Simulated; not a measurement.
A run of the program is set up as follows.

input.yaml

```yaml
crystal:
  lattice:
    - [0.0, 4.053995, 4.053995]
    - [4.053995, 0.0, 4.053995]
    - [4.053995, 4.053995, 0.0]
  atoms:
    - { symbol: W, position: [0.5, 0.5, 0.5] }
    - { symbol: Ba, position: [0.75, 0.75, 0.75] }
    - { symbol: Ba, position: [0.25, 0.25, 0.25] }
    - { symbol: Co, position: [0.0, 0.0, 0.0], spin: 2.0 }
    - { symbol: O, position: [0.7375, 0.7375, 0.2625] }
    - { symbol: O, position: [0.2625, 0.2625, 0.7375] }
    - { symbol: O, position: [0.7375, 0.2625, 0.7375] }
    - { symbol: O, position: [0.2625, 0.7375, 0.7375] }
    - { symbol: O, position: [0.2625, 0.7375, 0.2625] }
    - { symbol: O, position: [0.7375, 0.2625, 0.2625] }
hamiltonian:
  xc: pbesol
  pseudopotentials: { kind: paw }
  hubbard:
    sites: [{ species: Co, l: d, u_eff: 2.0 }, { species: W, l: d, u_eff: 2.0 }]
magnetization:
  spin_polarized: true
kpoints:
  mp_grid: { grid: [6, 6, 6] }
scf:
  occupations: { method: fermi_dirac, width: 0.05 }
output:
  forces: true
  stress: true
  eigenvalues: true
relax:
  f_tol: 0.01
  max_steps: 40
  cell: { stress_tol: 0.05 }
```

Potentials or basis: built-in PAW.

Run with:

```bash
$ dft run input.yaml --threads 4 --pin off --max-ram 11264MiB --backend cpu --events-out ev --progress --plain --runs-dir out
```

Question: Estimate the net moment.

Answer: 3.00 μB per cell.

Question: Predict the space group after relaxing (to 0.05 Å).

Answer: Fm-3m (No. 225).

Question: Predict the band gap on the k mesh.

Answer: 0.82 eV, indirect (least direct gap 1.51 eV).

Question: Estimate the site moments.

Answer: W +0.01; Ba -0.00; Co +2.55; O +0.05 μB.

Eigenvalues of the final occupation matrices:
```tsv
site	spin	trace	eigenvalues
site 1	1	1.93	0.38 0.38 0.38 0.40 0.40
site 1	2	1.93	0.38 0.39 0.39 0.39 0.39
site 2	1	4.96	0.99 0.99 0.99 0.99 1.00
site 2	2	2.33	0.08 0.15 0.15 0.97 0.97
```

Caveat: the magnetic or orbital state may not be the lowest; the plane-wave basis is chosen anew once the cell has moved, so the energies of steps on either side of that aren't comparable; spin-orbit coupling is left out, which moves the levels of the heavy elements; a cell with one magnetic atom can't hold antiferromagnetic order, which such compounds often take. The state reached can hang on the start; a lower one may exist.

The PBEsol+U cell relaxation behind this (10 atoms in its input) took 5.8 min of wall time on 4 threads of Arm Neoverse V2, with a peak memory of 2.7 GiB. The host was shared, and the program was a development build.
